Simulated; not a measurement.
Geometry optimisation: input, command and trajectory.

```yaml
crystal:
  lattice:
    - [2.8317981287, 0.0, 0.0]
    - [0.0, 2.8317981287, 0.0]
    - [0.0, 0.0, 2.8317981287]
  atoms:
    - { symbol: Zn, position: [0.5, 0.5, 0.5] }
    - { symbol: Ni, position: [0.0, 0.0, 0.0], spin: 0.23 }
basis:
  ecutwfc: 500
kpoints:
  mp_grid: { grid: [14, 14, 14] }
hamiltonian:
  xc: r2scan
scf:
  occupations: { method: gaussian, width: 0.1 }
output:
  forces: true
  stress: true
  eigenvalues: true
  populations: true
magnetization:
  spin_polarized: true
relax:
  adjacent_minimum: "off"
  f_tol: 0.008
  max_steps: 50
  cell: { stress_tol: 0.08, p_target: 2.0 }
```

```bash
dft run input.yaml --threads 1 --pin off --max-ram 2560MiB --backend cpu --events-out ev --progress --plain --runs-dir out
```

These are results of DFT r2SCAN, scalar-relativistic, plane waves, PAW, not measurements.

Of 4 frames 3 are shown, positions in Å and forces in eV/Å; the SCF threshold varies from step to step. Steps run on the plane waves of an earlier cell, with a Pulay correction in the pressure. The basis is chosen afresh for the last frame, the zero of the energies, and at times for earlier ones too; energy and pressure step there, also at an unchanged geometry. The relaxation lowers the enthalpy F + PV at the target pressure, so the free energy itself can rise.

```xyz
2
Lattice="2.8318 0.0000 0.0000 0.0000 2.8318 0.0000 0.0000 0.0000 2.8318" Properties=species:S:1:pos:R:3:forces:R:3 pbc="T T T" step=1 free_energy_over_end_meV_per_atom=1.44 pressure_GPa=3.37
Zn    1.4159    1.4159    1.4159    0.0000    0.0000    0.0000
Ni    0.0000    0.0000    0.0000    0.0000    0.0000    0.0000
2
Lattice="2.8357 0.0000 0.0000 0.0000 2.8357 0.0000 0.0000 0.0000 2.8357" Properties=species:S:1:pos:R:3:forces:R:3 pbc="T T T" step=2 free_energy_over_end_meV_per_atom=0.60 pressure_GPa=2.62
Zn    1.4178    1.4178    1.4178    0.0000    0.0000    0.0000
Ni    0.0000    0.0000    0.0000    0.0000    0.0000    0.0000
2
Lattice="2.8389 0.0000 0.0000 0.0000 2.8389 0.0000 0.0000 0.0000 2.8389" Properties=species:S:1:pos:R:3:forces:R:3 pbc="T T T" step=4 free_energy_over_end_meV_per_atom=0.00 pressure_GPa=2.01
Zn    1.4194    1.4194    1.4194    0.0000    0.0000    0.0000
Ni    0.0000    0.0000    0.0000    0.0000    0.0000    0.0000
```

It took 110 s on 1 thread of Arm Neoverse V1, on a shared host, peak memory 0.49 GiB.

The state reached may not be the lowest one.